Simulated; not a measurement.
Li2ZrN2: rattling a relaxed structure

It was relaxed at this level from a Materials Project cell.

Method: DFT PBE, scalar-relativistic, plane waves, PAW. Settings: cutoff 420 eV, Γ-centred mesh 12×12×6 on the computed 5-atom cell, Gaussian smearing of 0.02 eV; no spin polarisation.

The cell below (5 atoms, space group P-3m1 (No. 164)) is relaxed within its symmetry.

```
Li Zr N
1.0
     3.28633    0.00000    0.00000
    -1.64316    2.84604    0.00000
     0.00000    0.00000    5.46754
Li Zr N
2 1 2
Direct
  0.66667 0.33333 0.38222
  0.33333 0.66667 0.61778
  0.00000 0.00000 0.00000
  0.66667 0.33333 0.77734
  0.33333 0.66667 0.22266
```

For the test a repeat of it with 10 atoms (edges 3.29, 5.47, 5.69 Å) was strained at random (σ = 1.5 % a component), the atoms were moved at random (σ = 0.05 Å), and all was relaxed again on a coarse 4×4×4 mesh (in the run’s order of axes) with 0.10 eV smearing, with no symmetry imposed.

Question: Is the structure stable against such a distortion?

Answer: It returns, within 1 meV/atom of the unmoved cell on that mesh and with the same symmetry when read at 0.1 Å. No instability shows in this cell; modes of other wave vectors, which need another repeat, aren't tested.

Wall-clock times, where recorded: PBE single point (10 atoms), 9.8 s; PBE cell relaxation (2 runs, 5 to 10 atoms), 2 to 2.8 min each. They ran on one thread of Intel Xeon at 2.5 GHz (Skylake/Cascade Lake). The times give a sense of scale, and aren't a controlled comparison. The hosts were shared, and the program was a development build.
